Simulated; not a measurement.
HgI2:

```
Hg I
1.0
     2.36680   -3.70415    0.00000
     2.36680    3.70415    0.00000
     0.00000    0.00000   13.94300
Hg I
2 4
Direct
  0.34140 0.65860 0.50390
  0.65860 0.34140 0.00390
  0.59310 0.40690 0.37110
  0.40690 0.59310 0.87110
  0.08940 0.91060 0.63680
  0.91060 0.08940 0.13680
```

Base run:

| Item | Value |
| --- | --- |
| Program | unnamed code |
| Functional | PBEsol |
| Potentials or basis | all-electron LAPW, scalar-relativistic |
| Cutoff | 277 eV |
| Density cutoff | 1109 eV |
| Basis error allowed | 0.002 eV/atom |
| k mesh | 7 × 7 × 2 |
| Occupations | fermi-dirac, width 0.05 eV |
| Spin | no spin polarisation |

Its results: band gap on the k mesh 2.04 eV, indirect (least direct gap 2.21 eV); pressure -0.2 GPa; largest force 0.099 eV/Å.

The run is repeated on the same cell with these changes: functional from PBEsol to r2SCAN. What comes out?

Band gap on the k mesh 2.39 eV, indirect (least direct gap 2.57 eV); pressure 0.9 GPa; largest force 0.151 eV/Å.

r2SCAN gives the wider gap, since meta-GGAs in the generalised Kohn-Sham scheme recover part of the derivative discontinuity.

Caveats: spin-orbit coupling is left out, which moves the levels of the heavy elements; this functional lacks dispersion, which binds the layers, so the pressure and a relaxed spacing across them are unreliable (some runs).

A k mesh can miss the band edges.

Not every run made on this cell is shown here.

Wall-clock times with 6 atoms in the input: PBEsol band structure, 2.8 min; r2SCAN band structure, 3.3 min. They ran on 4 threads of AMD EPYC 7R43 (Zen 3). Launch command: `dft run input.yaml --threads 4 --pin off --max-ram 12288MiB --backend cpu --events-out ev --progress --plain --runs-dir out`. Each time covers all that its run computed. The hosts were shared, and the program was a development build.
